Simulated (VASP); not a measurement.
Crystal: TaRu.

```
Ta Ru
1.0
     1.65412   -2.34161    0.00000
     1.65412    2.34161    0.00000
     0.00000    0.00000    4.16242
Ta Ru
1 1
Direct
  0.50000 0.50000 0.50000
  0.00000 0.00000 0.00000
```

The cell comes from a database or a generator and needn't be the stable form of this composition.

| Quantity | Value |
| --- | --- |
| Program | VASP 6.6.1 |
| Task | relaxation of cell and atoms |
| Functional | r2SCAN |
| Potentials or basis | VASP PAW PBE potentials, release 64 (Ta_pv, Ru_pv) |
| Cutoff | 600 eV |
| k mesh | 8 × 8 × 6 |
| Occupations | fermi-dirac, width 0.05 eV |
| Spin | no spin polarisation |

At the start: pressure -4.2 GPa; volume 16.12 Å³/atom.

Q: How do energy, volume and symmetry change on relaxing?

A: Over 30 steps the energy falls by 169.9 meV/atom and the volume is 15.76 Å³/atom (-2.2 %); space group P4/mmm (No. 123, to 0.05 Å).

The path:
```tsv
step	energy change (eV)	largest force (eV/Å)	pressure (GPa)	volume (Å³)
1	0.0000	0.0000	-4.22	32.24
2	0.0486	0.0000	13.16	30.30
3	-0.0073	0.0000	-0.05	31.72
4	-0.0073	0.0000	0.05	31.71
5	-0.0077	0.0000	0.06	31.70
6	-0.0078	0.0000	0.08	31.70
7	-0.0081	0.0000	-0.01	31.71
8	-0.0086	0.0000	-0.22	31.77
9	-0.0091	0.0000	-0.58	31.86
10	-0.0147	0.0000	-1.08	32.03
11	-0.0750	0.0000	-1.96	32.25
12	-0.1737	0.0000	-2.04	32.21
13	0.4485	0.0000	19.77	30.16
14	-0.1719	0.0000	-1.82	32.14
15	-0.1942	0.0000	-0.08	31.82
16	-0.1801	0.0000	5.63	31.14
17	-0.2458	0.0000	1.95	31.51
18	-0.2420	0.0000	2.74	31.41
19	-0.2583	0.0000	1.47	31.53
20	-0.2941	0.0000	-1.95	31.87
21	-0.3111	0.0000	-7.82	32.53
22	-0.3141	0.0000	-6.17	32.33
23	-0.3331	0.0000	-3.19	31.92
24	-0.3395	0.0000	0.05	31.51
25	-0.3395	0.0000	0.20	31.50
26	-0.3396	0.0000	0.11	31.50
27	-0.3397	0.0000	-0.10	31.53
28	-0.3398	0.0000	0.08	31.52
29	-0.3398	0.0000	0.19	31.50
30	-0.3398	0.0000	-0.03	31.52
```

Final structure:
```xyz
2
Lattice="2.2697 -2.2732 0.0000 2.2697 2.2732 0.0000 0.0000 0.0000 3.0547" Properties=species:S:1:pos:R:3 pbc="T T T"
Ta    2.2697    0.0000    1.5274
Ru    0.0000    0.0000    0.0000
```

Caveat: the PAW data sets were made with another functional, which shifts forces and pressure a little.

Cost: the r2SCAN cell relaxation behind this (2 atoms in its input) took 22 min of wall time on one MPI rank of Intel Xeon 6975P-C (Granite Rapids). Command: `mpirun -np 1 vasp_std > vasp.out`. The host was shared with other jobs, which can slow a run.
